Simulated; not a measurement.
# CuNiAu (P1): convergence with wavefunction cutoff

Aim: find how far wavefunction cutoff must go before the results for CuNiAu settle, at PBE. This setting moves, with any that are tied to it; all else stays.

Program: an electronic-structure code. These are calculated values, not measurements. Logs are shortened: lines on timing, memory, paths and dates and some standing lists are left out, and cuts for length are marked.

### Step 1. The cell of the first run

The typed cell holds 3 atoms: a = 2.746 Å, b = 2.746 Å, c = 6.341 Å, α = 90.00°, β = 90.00°, γ = 120.00°.

The cell comes from a database or a generator and needn't be the stable form of this composition.

The cell isn't the ideal one: atoms moved at random, drawn with an rms of 0.05 Å.

### Step 2. With wavefunction cutoff 400 eV

The input, input.yaml:

```yaml
crystal:
  lattice:
    - [2.7458229106, 0.0, 0.0]
    - [-1.3729114553, 2.3779523948, 0.0]
    - [0.0, 0.0, 6.3409791168]
  atoms:
    - { symbol: Au, position: [0.347111, 0.678847, 0.992145] }
    - { symbol: Cu, position: [0.001413, 0.005793, 0.354579], spin: 0.6 }
    - { symbol: Ni, position: [0.665616, 0.314084, 0.654808], spin: 1.0 }
hamiltonian:
  xc: pbe
  pseudopotentials: { kind: nc, accuracy: standard }
magnetization:
  spin_polarized: true
kpoints:
  mp_grid: { grid: [8, 8, 3] }
scf:
  occupations: { method: cold, width: 0.1 }
output:
  forces: true
  stress: true
  eigenvalues: true
basis:
  ecutwfc: "400 eV"
```

Potentials or basis: PseudoDojo standard (PBE files).

Launch:

```
> dft run input.yaml --threads 2 --pin off --max-ram 5632MiB --backend cpu --events-out ev --progress --plain --runs-dir out
```

Standard output:

```text
Warning: basis.ecutwfc = 400 eV is below the records' recommended 1333.357926 eV, and the density's cutoff is lower with it unless basis.ecutrho_ratio is high enough to keep the records' density cutoff: compare with a run at a higher cutoff
Warning: RAYON_NUM_THREADS=2 ignored (pool sized by the plan → 2); use --threads N
Engine: dft, x86_64-unknown-linux-gnu
Pseudopotentials: kind: nc
Pseudopotential: Au, nc, valence charge 19, recommended cutoff 1034.032677 eV (normal), Au.nc.paw (PseudoDojo's, or run here from an input of PseudoDojo's; its table is named by hamiltonian.pseudopotentials.accuracy)
Pseudopotential: Cu, nc, valence charge 19, recommended cutoff 1251.723767 eV (normal), Cu.nc.paw (PseudoDojo's, or run here from an input of PseudoDojo's; its table is named by hamiltonian.pseudopotentials.accuracy)
Pseudopotential: Ni, nc, valence charge 18, recommended cutoff 1333.357926 eV (normal), Ni.nc.paw (PseudoDojo's, or run here from an input of PseudoDojo's; its table is named by hamiltonian.pseudopotentials.accuracy)
Functional definition: PBE
  parameter kappa = 0.804
  parameter beta = 0.06672455060314922
  exchange = pbe_x(kappa = kappa, mu = beta*pi^2/3)
  correlation = pbe_c(beta = beta)
Crystal: 3 atoms, lattice volume = 41.403 Å³
Basis set: ecut = 400 eV, 747 PW (Γ), exchange–correlation on 36×36×90 points (8 copies of the dense FFT grid, shifted against one another)
Bands: 35, of which v1, the nominal top of the filled ones, is band 28 counted from 1 (27 counted from 0)
Symmetry: 1 space group operations
Space group: P1 (ITA 1), of the structure as read, at distance tolerance 3.5e-5 Å
Magnetic group: BNS 1.1 (UNI 1), of the structure as read, at distance tolerance 3.5e-5 Å
k-points: 98 of 192 (time reversal used)
Non-local potential: Au, projectors of the file, l = 0: 2, l = 1: 2, l = 2: 2, l = 3: 1
Non-local potential: Cu, projectors of the file, l = 0: 2, l = 1: 2, l = 2: 2
Non-local potential: Ni, projectors of the file, l = 0: 2, l = 1: 2, l = 2: 2
Initial density: superposition of atomic densities (chi_scale 0.1, normalization cell, long waves kept (reshape's long-wave potential 0.29 eV rms))
Starting moments: Σ|m| = 1.6 μB on 2 of 3 sites
Initial wavefunctions: pseudopotential atomic-orbital guess
Functional: x = pbe(κ = 0.804, μ = 0.2195149727645171), c = pbe(β = 0.06672455060314922)
SCF iter   1: F=—  HF=-13478.668643 eV  |F-HF|=—  |Δ(HF+E_count)|=         —  Δρ=6.75e-1 (↑6.75e-1 ↓5.68e-1)  dr2=3.47e2  dr2_m=1.36e0  M=0.824 μB ∫|m|=0.874 μB  β_m=0.30  ethr=3.10e-3  ⟨swp⟩=7.3  Hψ=37471  notcnv=0
[... 16 lines left out ...]
SCF iter  14: F=—  HF=-13361.770384 eV  |F-HF|=—  |Δ(HF+E_count)|=   4.25e-3  S|Δr|=    0.00e0  Δρ=3.45e-5 (↑3.39e-5 ↓3.45e-5)  dr2=1.46e-6  dr2_m=3.61e-8  M=0.209 μB ∫|m|=0.239 μB  β_m=0.95  ethr=4.88e-8  ⟨swp⟩=3.0  Hψ=13356  notcnv=0  defer=383
SCF iter  15: F=—  HF=-13361.770384 eV  |F-HF|=—  |Δ(HF+E_count)|=   1.49e-7  S|Δr|=    0.00e0  Δρ=9.28e-6 (↑9.28e-6 ↓7.37e-6)  dr2=1.80e-7  dr2_m=1.44e-9  M=0.209 μB ∫|m|=0.239 μB  β_m=0.93  ethr=2.61e-9  ⟨swp⟩=2.6  Hψ=10459  notcnv=0  defer=383
SCF iter  16: F=—  HF=-13361.770384 eV  |F-HF|=—  |Δ(HF+E_count)|=   1.52e-8  S|Δr|=    0.00e0  Δρ=3.03e-6 (↑2.51e-6 ↓3.03e-6)  dr2=7.23e-9  dr2_m=1.01e-9  M=0.209 μB ∫|m|=0.239 μB  β_m=0.97  ethr=1.79e-10  ⟨swp⟩=14.3  Hψ=37381  notcnv=0
SCF iter  17: F=-13361.770384 eV  HF=-13361.770384 eV  |F-HF|=8.84e-9  |Δ(HF+E_count)|=  4.66e-10  S|Δr|=    0.00e0  Δρ=2.12e-6 (↑2.12e-6 ↓1.28e-6)  dr2=9.34e-9  dr2_m=1.12e-10  M=0.209 μB ∫|m|=0.239 μB  ethr=1.29e-11  ⟨swp⟩=4.0  Hψ=18741  notcnv=0
SCF 1 converged in 17 iterations: F = -13361.770384 eV  dr2 = 9.34e-9
this state was not tested for a lower state beside it, because cold or Methfessel-Paxton smearing, or corrected tetrahedra, fill the levels in a way that the test cannot read (fill_not_monotonic; see scf.lower_state_search)
SCF converged after 17 iterations
Magnetization: 0.2089 μB (28.1044 up, 27.8956 down)
Absolute magnetization: 0.2388 μB (∫|ρ↑−ρ↓|)
Spin contamination: 0.0025 ħ² per cell (⟨S²⟩ above its minimum at these occupations)
Per-site moments (μB) at R_I (Å): [(-0.0019302703875729856, 1.0801932230748081), (0.0019907671492041383, 1.0080123708683566), (0.21372822149008444, 1.0080123708683566)]
Free energy (F): -13361.770384 eV
Harris-Foulkes:  -13361.770384 eV  (|F-HF|=8.84e-9)
Internal energy: -13361.773949 eV  (E = F + TS)
E sigma→0 (E₀):  -13361.771573 eV
Entropy (-TS):   0.003565 eV (1.188 meV/atom)
Fermi energy:    19.113994 eV
Step filling:    the computed levels leave a gap of 0.0012 eV = 0.0 smearing widths at the electron count; against every level under it full and every level over it empty, smearing changes F+E_penalty+E_count by +1.472 meV and its σ→0 estimate by +0.284 meV
--- Per-component energies (eV) ---
  E_band       = -1139.665163
  E_kinetic    = 4851.293640
  E_local      = -9406.714428  (includes V_loc(G=0)·N_el)
  E_nonlocal   = -987.561599
  E_hartree    = 3027.374890
  E_xc         = -1826.260781
  E_vxc        = -1651.431247  (∫ρ·V_xc dr)
  E_ewald      = -9019.905671
  E_smearing   = 0.003565  (= −TS)
  E_closure    = 0.000000  (closes the sum)
  Σ components = -13361.770384   (vs F -13361.770384, Δ=0.00e0)
--- Forces (eV/Å), atoms counted from 1 ---
  atom   1  Au    -0.00749184     0.15230982    -0.29968673
  atom   2  Cu     0.09064238    -0.02494349     6.20948592
  atom   3  Ni    -0.08332233    -0.12683961    -5.90986758
  max |Σ_I F_I| component: 5.27e-4 eV/Å
--- Stress (GPa, compression-positive) ---
       20.930164       0.439315      -1.022885
        0.439315      24.272150       1.860339
       -1.022885       1.860339     -38.394138
  P = ⅓ Tr σ = 2.2694 GPa (22.694 kbar)
--- Band table (eV; the first three rows and the last of 196) ---
  k-point 0 ↑: bands = ["-126.8001", "-115.8018", "-85.4209", "-64.9585", "-64.9558", "-63.7789", "-59.9350", "-59.9288", "-58.5220", "-39.1499", "-39.0536", "-39.0521", "9.0363", "11.4416", "12.9440", "14.1485", "14.1526", "15.1544", "15.1653", "15.2374", "15.6047", "15.7011", "16.2037", "16.7628", "16.8357", "17.2758", "17.4230", "17.4795", "18.6726", "18.7119", "28.3446", "29.7083", "34.7885", "38.6603", "38.7955"]
  k-point 1 ↑: bands = ["-126.8251", "-115.8039", "-85.5679", "-65.5902", "-65.5740", "-64.6653", "-60.4519", "-60.4359", "-59.1728", "-39.1529", "-39.0548", "-39.0532", "9.4869", "10.7050", "12.3661", "14.1065", "14.1188", "14.3945", "14.7447", "14.8035", "15.5390", "15.6090", "16.1949", "16.2039", "16.4210", "17.0268", "17.1084", "18.1634", "18.2092", "18.2713", "24.1238", "33.9113", "34.8181", "37.5589", "37.6557"]
  k-point 2 ↑: bands = ["-126.8269", "-115.8038", "-85.5848", "-65.6336", "-65.5386", "-64.9090", "-60.4958", "-60.4365", "-59.3740", "-39.1478", "-39.0963", "-39.0641", "9.5148", "11.8467", "12.9965", "13.8687", "14.4536", "14.6066", "14.7669", "14.8191", "15.0440", "15.3851", "15.6335", "16.0658", "16.5577", "16.6324", "16.6457", "17.6711", "18.2347", "18.5536", "28.5268", "29.6573", "33.7225", "35.7504", "35.9908"]
  k-point 97 ↓: bands = ["-126.8013", "-115.6780", "-85.3821", "-65.1626", "-64.8175", "-63.6601", "-59.8428", "-59.2263", "-58.4534", "-39.3374", "-39.1263", "-39.1179", "11.6524", "12.4136", "13.2223", "14.0362", "14.8739", "14.9824", "15.3471", "16.0380", "16.3142", "17.1900", "17.5865", "17.8201", "18.0241", "18.5454", "19.0437", "19.9633", "20.4032", "21.1870", "22.6433", "25.7333", "27.4259", "30.6906", "30.9619"]
```

It took 13 s on 2 threads of Intel Xeon Platinum 8488C (Sapphire Rapids), shared host; peak memory 0.42 GiB.

What came out:

- Free energy: -13361.7704 eV
- Pressure: 2.3 GPa
- Largest force: 6.210 eV/Å
- Band gap on the k mesh: none (metal or under the smearing width)
- Net moment: 0.21 μB per cell
- Absolute moment: 0.24 μB per cell
- Site moments: Au -0.00; Cu +0.00; Ni +0.21 μB

### Step 3. With wavefunction cutoff 500 eV

input.yaml, as its differences from that of step 2:

```diff
@@ -23,2 +23,2 @@
 basis:
-  ecutwfc: "400 eV"
+  ecutwfc: "500 eV"
```

Potentials or basis: PseudoDojo standard (PBE files).

Launch:

```
> dft run input.yaml --threads 2 --pin off --max-ram 5632MiB --backend cpu --events-out ev --progress --plain --runs-dir out
```

It took 17 s on 2 threads of Intel Xeon Platinum 8488C (Sapphire Rapids), shared host; peak memory 0.48 GiB.

Results:

* Free energy: -13568.9704 eV
* Pressure: -10.5 GPa
* Largest force: 1.604 eV/Å
* Band gap on the k mesh: none (metal or under the smearing width)
* Net moment: 0.30 μB per cell
* Absolute moment: 0.33 μB per cell
* Site moments: Au +0.01; Cu +0.04; Ni +0.25 μB

### Step 4. With wavefunction cutoff 600 eV

input.yaml, as its differences from that of step 3:

```diff
@@ -23,2 +23,2 @@
 basis:
-  ecutwfc: "500 eV"
+  ecutwfc: "600 eV"
```

Launch:

```
> dft run input.yaml --threads 2 --pin off --max-ram 5632MiB --backend cpu --events-out ev --progress --plain --runs-dir out
```

Run time: 21 s. Hardware: 2 threads of Intel Xeon Platinum 8488C (Sapphire Rapids), shared host; peak memory 0.53 GiB.

Results:

```yaml
Free_energy: -13675.9124 eV
Pressure: -1.1 GPa
Largest_force: 1.240 eV/Å
Band_gap_on_the_k_mesh: none (metal or under the smearing width)
Net_moment: 0.10 μB per cell
Absolute_moment: 0.12 μB per cell
Site_moments: Au -0.00; Cu +0.00; Ni +0.10 μB
```

### Step 5. With wavefunction cutoff 700 eV

input.yaml, as its differences from that of step 4:

```diff
@@ -23,2 +23,2 @@
 basis:
-  ecutwfc: "600 eV"
+  ecutwfc: "700 eV"
```

Launch:

```
> dft run input.yaml --threads 2 --pin off --max-ram 5632MiB --backend cpu --events-out ev --progress --plain --runs-dir out
```

It took 31 s on 2 threads of Intel Xeon Platinum 8488C (Sapphire Rapids), shared host; peak memory 0.59 GiB.

Results:

```
Free energy            : -13726.6567 eV
Pressure               : -3.7 GPa
Largest force          : 0.395 eV/Å
Band gap on the k mesh : none (metal or under the smearing width)
Net moment             : 0.10 μB per cell
Absolute moment        : 0.13 μB per cell
Site moments           : Au -0.00; Cu +0.00; Ni +0.11 μB
```

### Step 6. With wavefunction cutoff 850 eV

input.yaml, as its differences from that of step 5:

```diff
@@ -23,2 +23,2 @@
 basis:
-  ecutwfc: "700 eV"
+  ecutwfc: "850 eV"
```

Potentials or basis: PseudoDojo standard (PBE files).

Launch:

```
> dft run input.yaml --threads 2 --pin off --max-ram 5632MiB --backend cpu --events-out ev --progress --plain --runs-dir out
```

Run time: 34 s. Hardware: 2 threads of Intel Xeon Platinum 8488C (Sapphire Rapids), shared host; peak memory 0.69 GiB.

It converged, with:

```yaml
Free_energy: -13752.3538 eV
Pressure: 1.0 GPa
Largest_force: 0.476 eV/Å
Band_gap_on_the_k_mesh: none (metal or under the smearing width)
Net_moment: 0.18 μB per cell
Absolute_moment: 0.26 μB per cell
Site_moments: Au -0.01; Cu -0.00; Ni +0.22 μB
```

### Step 7. With wavefunction cutoff 1000 eV

input.yaml, as its differences from that of step 6:

```diff
@@ -23,2 +23,2 @@
 basis:
-  ecutwfc: "850 eV"
+  ecutwfc: "1000 eV"
```

Launch:

```
> dft run input.yaml --threads 2 --pin off --max-ram 5632MiB --backend cpu --events-out ev --progress --plain --runs-dir out
```

Wall time 49 s (2 threads of Intel Xeon Platinum 8488C (Sapphire Rapids), shared host); peak memory 0.79 GiB.

It converged, with:

```
Free energy            : -13757.1396 eV
Pressure               : 0.9 GPa
Largest force          : 0.485 eV/Å
Band gap on the k mesh : none (metal or under the smearing width)
Net moment             : 0.17 μB per cell
Absolute moment        : 0.25 μB per cell
Site moments           : Au -0.01; Cu -0.00; Ni +0.21 μB
```

### Step 8. With wavefunction cutoff 1200 eV

input.yaml, as its differences from that of step 7:

```diff
@@ -23,2 +23,2 @@
 basis:
-  ecutwfc: "1000 eV"
+  ecutwfc: "1200 eV"
```

Launch:

```
> dft run input.yaml --threads 2 --pin off --max-ram 5632MiB --backend cpu --events-out ev --progress --plain --runs-dir out
```

Wall time 56 s (2 threads of Intel Xeon Platinum 8488C (Sapphire Rapids), shared host); peak memory 0.94 GiB.

It converged, with:

```yaml
Free_energy: -13757.7228 eV
Pressure: 1.1 GPa
Largest_force: 0.489 eV/Å
Band_gap_on_the_k_mesh: none (metal or under the smearing width)
Net_moment: 0.17 μB per cell
Absolute_moment: 0.25 μB per cell
Site_moments: Au -0.01; Cu -0.00; Ni +0.21 μB
```

### Step 9. With wavefunction cutoff 1400 eV

input.yaml, as its differences from that of step 8:

```diff
@@ -23,2 +23,2 @@
 basis:
-  ecutwfc: "1200 eV"
+  ecutwfc: "1400 eV"
```

Potentials or basis: PseudoDojo standard (PBE files).

Launch:

```
> dft run input.yaml --threads 2 --pin off --max-ram 5632MiB --backend cpu --events-out ev --progress --plain --runs-dir out
```

Wall time 68 s (2 threads of Intel Xeon Platinum 8488C (Sapphire Rapids), shared host); peak memory 1.1 GiB.

Results (log left out):

* Free energy: -13757.7320 eV
* Pressure: 1.1 GPa
* Largest force: 0.489 eV/Å
* Band gap on the k mesh: none (metal or under the smearing width)
* Net moment: 0.17 μB per cell
* Absolute moment: 0.25 μB per cell
* Site moments: Au -0.01; Cu -0.00; Ni +0.21 μB

### Step 10. With wavefunction cutoff 1700 eV

input.yaml, as its differences from that of step 9:

```diff
@@ -23,2 +23,2 @@
 basis:
-  ecutwfc: "1400 eV"
+  ecutwfc: "1700 eV"
```

Launch:

```
> dft run input.yaml --threads 2 --pin off --max-ram 5632MiB --backend cpu --events-out ev --progress --plain --runs-dir out
```

Wall time 98 s (2 threads of Intel Xeon Platinum 8488C (Sapphire Rapids), shared host); peak memory 1.4 GiB.

It converged, with:

```yaml
Free_energy: -13757.7331 eV
Pressure: 1.1 GPa
Largest_force: 0.489 eV/Å
Band_gap_on_the_k_mesh: none (metal or under the smearing width)
Net_moment: 0.17 μB per cell
Absolute_moment: 0.25 μB per cell
Site_moments: Au -0.01; Cu -0.00; Ni +0.21 μB
```

### Step 11. The series at a glance

| wavefunction cutoff | energy less the tightest run, at zero smearing (meV/atom) | pressure (GPa) | largest force (eV/Å) | absolute moment (μB) | SCF cycles | CPU time (s) | peak memory (GiB) |
| --- | --- | --- | --- | --- | --- | --- | --- |
| 400 eV | 131987.23 | 2.27 | 6.210 | 0.24 | 17 | 25 | 0.42 |
| 500 eV | 62920.86 | -10.46 | 1.604 | 0.33 | 19 | 34 | 0.48 |
| 600 eV | 27273.64 | -1.14 | 1.240 | 0.12 | 19 | 41 | 0.53 |
| 700 eV | 10358.59 | -3.67 | 0.395 | 0.13 | 20 | 59 | 0.59 |
| 850 eV | 1793.14 | 0.95 | 0.476 | 0.26 | 18 | 67 | 0.69 |
| 1000 eV | 197.81 | 0.86 | 0.485 | 0.25 | 19 | 96 | 0.79 |
| 1200 eV | 3.41 | 1.11 | 0.489 | 0.25 | 19 | 110 | 0.94 |
| 1400 eV | 0.35 | 1.11 | 0.489 | 0.25 | 19 | 130 | 1.1 |
| 1700 eV | 0.00 | 1.11 | 0.489 | 0.25 | 19 | 190 | 1.4 |

Against the tightest run, the energy stays within 1 meV/atom from 1400 eV on; the pressure stays within 0.1 GPa from 1200 eV on; the largest force stays within 0.005 eV/Å from 1000 eV on; the absolute moment stays within 0.02 μB from 850 eV on. The tightest run that finished is the yardstick and may itself not be fully converged.
